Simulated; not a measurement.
Runs of the program on MnSe. Symmetry: Fm-3m, No. 225, cubic system. The conventional cell has a = 5.469 Å, b = 5.469 Å, c = 5.469 Å, α = 90.00°, β = 90.00°, γ = 90.00°. Se (site symmetry m-3m) is surrounded by 6 Mn at 2.73 Å. Mn (site symmetry m-3m) is surrounded by 6 Se at 2.73 Å. The cell is a database's computed one.

```csv
task,level,cell,cutoff (eV),smearing,pressure (GPa),moment (μB),relaxed volume (Å³/atom)
relaxation of cell and atoms,PBE+D3(BJ),relaxed,-,fermi-dirac 0.05 eV,0.0,(b),(a)
relaxation of cell and atoms,revPBE+D4,relaxed,-,fermi-dirac 0.05 eV,0.0,4.61,18.49
relaxation of cell and atoms,RPBE+D4,relaxed,-,fermi-dirac 0.05 eV,0.0,4.61,18.41
single point,PBE,as given,232,gaussian 0.018 eV,-2.5,4.71,-
```

Alike in all rows: potentials or basis all-electron LAPW, scalar-relativistic; spin collinear, ferromagnetic start; k mesh 8 × 8 × 8; basis error allowed 0.001 eV/atom.

Problem. Fill in the values left out.

Solution. (a) 18.50; (b) 4.57.

Caveats: a cell with one magnetic atom can't hold antiferromagnetic order, which such compounds often take.

Wall times with 2 atoms in the input: PBE single point, 9.8 s; PBE+D3(BJ) cell relaxation, 31 s; RPBE+D4 cell relaxation, 37 s; revPBE+D4 cell relaxation, 37 s. They ran on 2 threads of Arm Neoverse V1. Each time covers all that its run computed. The hosts were shared, so the times are rough. The program was a development build.
